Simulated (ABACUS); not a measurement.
Crystal: CsI.

```xyz
2
Lattice="0.0000 3.9051 3.9051 3.9051 0.0000 3.9051 3.9051 3.9051 0.0000" Properties=species:S:1:pos:R:3 pbc="T T T"
Cs    0.0000    0.0000    0.0000
I     3.9051    3.9051    3.9051
```

The cell comes from a database or a generator and needn't be the stable form of this composition.

```yaml
Program: ABACUS 3.10.1
Task: single point
Functional: PBE
Potentials_or_basis: PseudoDojo NC SR 0.4.1 PBE standard
Cutoff: 1361 eV
Density_cutoff: 5442 eV
Basis: DZP LCAO (the cutoffs set its grid)
k_mesh: 6 × 6 × 6
Occupations: fermi-dirac, width 0.05 eV
Spin: no spin polarisation
```

On this cell: pressure 0.3 GPa; largest force zero by symmetry; band gap on the k mesh 4.02 eV, direct.

The same run follows on a disturbed copy (atoms moved at random, drawn with an rms of 0.05 Å):

```xyz
2
Lattice="0.0000 3.9051 3.9051 3.9051 0.0000 3.9051 3.9051 3.9051 0.0000" Properties=species:S:1:pos:R:3 pbc="T T T"
Cs   -0.0418   -0.0392    0.0060
I     3.8556    3.9256    3.9246
```

Q: What changes?

A: The energy moves by +0.8 meV/atom; pressure 0.3 GPa; largest force 0.054 eV/Å; band gap on the k mesh 4.02 eV, direct.

Forces in eV/Å, atoms in the order of the input:
```
Cs  -0.007  0.053  0.012
I    0.007 -0.053 -0.012
```

Caveats: the atomic orbitals were generated for these runs and aren't a published set; spin-orbit coupling is left out, which moves the levels of the heavy elements; the basis of atomic orbitals isn't converged, which shifts pressures, moduli and gaps.

A k mesh can miss the band edges.

Of two timed runs behind this (PBE single point; inputs of 2 atoms), the shorter took 6.9 s of wall time and the longer 10 s, on 4 MPI ranks of Intel Xeon at 2.6 GHz (Ice Lake). Launch command: `OMP_NUM_THREADS=1 mpirun -np 4 abacus > log`. The hosts were shared with other jobs.
